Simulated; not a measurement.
**Trial inputs on GaAs**

The reference input for the program (plane-wave DFT with PAW):

```yaml
crystal:
  lattice:
    - [2.675063, 0.0, 0.0]
    - [0.0, 5.269478, 0.0]
    - [0.0, 0.0, 2.8221]
  atoms:
    - { symbol: Ga, position: [0.0, 0.5, 0.649387] }
    - { symbol: As, position: [0.0, 0.0, 0.000613] }
basis:
  ecutwfc: 420
kpoints:
  mp_grid: { grid: [6, 4, 6] }
hamiltonian:
  xc: pbe
scf:
  occupations: { method: gaussian, width: 0.1 }
output:
  forces: true
  stress: true
  eigenvalues: true
```

Command:

```bash
dft run input.yaml --threads 1 --pin off --max-ram 1331MiB --backend cpu --events-out ev --progress --plain --runs-dir out
```

The run converges in 8 SCF iterations on 48 irreducible k-points: pressure 0.67 GPa, largest force 0.071 eV/Å, no gap.

The inputs are trials, many of them unsound on purpose. Their numbers show the effect of the settings and aren't properties of the material. Each trial's input is given as a difference from the reference's; energies are extrapolated to zero smearing where there is one, and pressure is positive in compression.

Trial 1:

```diff
 basis:
+  ecutrho_ratio: 8
 scf:
+  max_iter: 64
+md:
+  n_steps: 4
+  timestep: 1.0
+  ensemble: nvt_langevin
```

The program refuses the input:

```text
Error: invalid value for `md.temperature`: is required — the nvt_* ensembles, npt_langevin and the maxwell_boltzmann velocity draw need a target temperature in K
```

Next try, with these keys changed back:

```diff
-md:
-  n_steps: 4
-  timestep: 1.0
-  ensemble: nvt_langevin
```

The run converges in 8 SCF iterations on 48 irreducible k-points: the reference's energy to 0.01 meV per atom, pressure 0.67 GPa, largest force 0.071 eV/Å, no gap.

Trial 2 (volume scaled):

```diff
 crystal:
   lattice:
-    - [2.675063, 0.0, 0.0]
-    - [0.0, 5.269478, 0.0]
-    - [0.0, 0.0, 2.8221]
+    - [2.7015504949, 0.0, 0.0]
+    - [0.0, 5.3216544428, 0.0]
+    - [0.0, 0.0, 2.8500434015]
 kpoints:
-  mp_grid: { grid: [6, 4, 6] }
+  mp_grid: { grid: [4, 2, 4] }
 scf:
-  occupations: { method: gaussian, width: 0.1 }
+  occupations: { method: cold, width: 0.069 }
+  lower_state_search: "off"
```

The run converges in 6 SCF iterations on 18 irreducible k-points: energy 152 meV per atom above the reference, pressure -1.99 GPa, largest force 0.162 eV/Å, no gap.

Trial 3 (volume scaled):

```diff
 crystal:
   lattice:
-    - [2.675063, 0.0, 0.0]
-    - [0.0, 5.269478, 0.0]
-    - [0.0, 0.0, 2.8221]
+    - [2.6083183248, 0.0, 0.0]
+    - [0.0, 5.1380008731, 0.0]
+    - [0.0, 0.0, 2.7516866498]
 basis:
+  ecutrho_ratio: 4
 output:
+  efg: {}
```

The run converges in 8 SCF iterations on 48 irreducible k-points: energy 30.4 meV per atom above the reference, pressure 6.29 GPa, largest force 0.045 eV/Å, no gap.

Trial 4:

```diff
 basis:
-  ecutwfc: 420
+  ecutwfc: "29 Ry"
 hamiltonian:
+  hubbard: { sites: [{ species: Ga, l: d, u_eff: 4.3 }] }
```

The run converges in 9 SCF iterations on 48 irreducible k-points: pressure 0.86 GPa, largest force 0.068 eV/Å, no gap. It warns that the cutoff lies under the recommended one, 420 eV for these potentials; that the count of filled bands differs between k-points. Under a U the state reached may not be the lowest.

Trial 5:

```diff
-basis:
-  ecutwfc: 420
+basis: {}
 hamiltonian:
+  pseudopotentials: { kind: nc }
```

The run converges in 8 SCF iterations on 48 irreducible k-points: at 1143 eV, the cutoff that these potentials take when none is typed, pressure 0.68 GPa, largest force 0.070 eV/Å, no gap.

Trial 6:

```diff
-basis:
-  ecutwfc: 420
+basis: {}
 hamiltonian:
+  pseudopotentials: { kind: nc }
 scf:
-  occupations: { method: gaussian, width: 0.1 }
+  occupations: { method: tetrahedron_uncorrected }
```

The run converges in 8 SCF iterations on 48 irreducible k-points: at 1143 eV, the cutoff that these potentials take when none is typed, pressure 1.43 GPa, largest force 0.064 eV/Å, no gap. It warns that the printed bands weren't solved further after the SCF.

Wall time of the runs with 2 atoms in the input, where recorded: PBE single point (6 runs), 3 to 20 s each; PBE+U single point, 12 s. They ran on one thread (processor not recorded). This isn't a like-for-like benchmark. The program was a development build.
